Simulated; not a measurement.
TaF3:

```
Ta F
1.0
     3.90120    0.00000    0.00000
     0.00000    3.90120    0.00000
     0.00000    0.00000    3.90120
Ta F
1 3
Direct
  0.00000 0.00000 0.00000
  0.00000 0.00000 0.50000
  0.00000 0.50000 0.00000
  0.50000 0.00000 0.00000
```

```yaml
Program: an electronic-structure code
Task: relaxation of cell and atoms
Functional: PBEsol
Dispersion: D3(BJ)-ATM
Potentials_or_basis: built-in PAW
Cutoff: "420 eV (not typed: the program's choice for these potentials)"
k_mesh: 7 × 7 × 7
Occupations: fermi-dirac, width 0.05 eV
Spin: no spin polarisation
```

At the start: volume 14.84 Å³/atom.

Q: Where does the relaxation end?

A: It ends after 8 steps and the volume is 16.81 Å³/atom (+13.3 %); space group Pm-3m (No. 221, to 0.05 Å).

Step by step:
| step | energy change (eV) | largest force (eV/Å) | volume (Å³) |
| --- | --- | --- | --- |
| 1 | 0.0000 | 0.0000 | 59.37 |
| 2 | -0.3688 | 0.0000 | 65.71 |
| 3 | -0.3703 | 0.0000 | 66.37 |
| 4 | -0.3700 | 0.0000 | 66.46 |
| 5 | -0.4251 | 0.0000 | 66.46 |
| 6 | -0.4260 | 0.0000 | 67.15 |
| 7 | -0.4257 | 0.0000 | 67.25 |
| 8 | -0.4292 | 0.0000 | 67.25 |

Final structure:
```cif
data_structure
_symmetry_space_group_name_H-M 'P 1'
_symmetry_Int_Tables_number 1
_cell_length_a 4.0667
_cell_length_b 4.0667
_cell_length_c 4.0667
_cell_angle_alpha 90.000
_cell_angle_beta 90.000
_cell_angle_gamma 90.000
_cell_volume 67.25
loop_
_atom_site_label
_atom_site_type_symbol
_atom_site_fract_x
_atom_site_fract_y
_atom_site_fract_z
_atom_site_occupancy
Ta1 Ta 0.00000 0.00000 0.00000 1
F1 F 0.00000 0.00000 0.50000 1
F2 F 0.00000 0.50000 0.00000 1
F3 F 0.50000 0.00000 0.00000 1
```

Caveat: the plane-wave basis is chosen anew once the cell has moved, so the energies of steps on either side of that aren't comparable; the pressure holds a Pulay correction of +0.6 GPa for the finite cutoff; pairwise dispersion overbinds metals, which lowers pressure and volume; the PAW data sets come from PBE, with cores solved anew for the run's functional, which leaves a small shift of forces and pressure.

The run behind this (4 atoms in its input) took 11 s (wall time) on 2 threads of Arm Neoverse V1, with a peak memory of 0.33 GiB. Command: `dft run input.yaml --threads 2 --pin off --max-ram 5632MiB --backend cpu --events-out ev --progress --plain --runs-dir out`. The host was shared with other jobs. The program was a development build.
